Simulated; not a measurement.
Several inputs for NaYF₄

Cell: a computed structure from the Materials Project (it need not be an observed phase).

Space group P-6 (No. 174); a = 5.9646, c = 6.9758 Å, γ = 120.00°.

```csv
site,Wyckoff,site symmetry,x,y,z
Na1,2g,3..,0.0000,0.0000,0.7850
Na3,1c,-6..,0.3333,0.6667,0.0000
Y4,2i,3..,0.6667,0.3333,0.2461
Y6,1d,-6..,0.3333,0.6667,0.5000
F7,3k,m..,0.9112,0.3017,0.5000
F8,3j,m..,0.8942,0.2754,0.0000
F11,6l,1,0.0753,0.6766,0.2627
```

One atom of each set is listed.

Reference run. Computed with an electronic-structure code: DFT, PBE, plane waves and PAW, scalar-relativistic, 420 eV cutoff, Γ-centred 4×4×3 k-points, Fermi–Dirac smearing 0.02 eV.

It gives V_zz (10²¹ V/m²) Y6 -4.86 (η 0.00), F8 -4.36 (η 0.02), Na1 1.64 (η 0.00), among others. Each of these runs changes the input as listed (caps on SCF iterations aside):

A. total_charge: not typed → 10
B. hamiltonian.xc: pbe → r2scan; basis.ecutrho_ratio: not typed → 9; scf.mixing.preconditioner: not typed → resta

(1) How does each run end, and how far do the gradients move?

Results:

(1) 

```
run   Y6 V_zz (η)   F8 V_zz (η)  Na1 V_zz (η)  largest change of a gradient tensor, all atoms                                                             note
  A  -2.34 (0.00)  15.29 (0.27)  0.013 (0.00)                                           19.64  converged; cell charge +10 on a uniform background; no gap left
  B  -5.07 (0.00)  -4.26 (0.02)   1.69 (0.00)                                            0.21               converged; another functional; cutoff taken 500 eV
```

Run A moves them most, on F8 (V_zz from -4.36 to 15.29); against its own size the tensor moves most on F7 among sites above 0.3 (by 16.45, V_zz from -3.13 to 13.32). Run A holds a charge that the system can't hold, so its numbers aren't properties of the crystal.

Run B changes hamiltonian.xc, basis.ecutrho_ratio together, so the table can't tell their shares apart.

On the reference run: Without spin–orbit coupling (the program notes it for Y) the gradients can shift by some per cent, and by up to a factor of two, as the program warns.

Time and hardware: 3 timed runs behind this (inputs of 18 atoms) took 22 to 42 s of wall time each, on one thread of Intel Xeon Platinum 8488C (Sapphire Rapids). Launch command: `dft run input.yaml --threads 1 --pin off --max-ram 2560MiB --backend cpu --events-out ev --progress --plain --runs-dir out`. The hosts were shared, and the program was a development build.
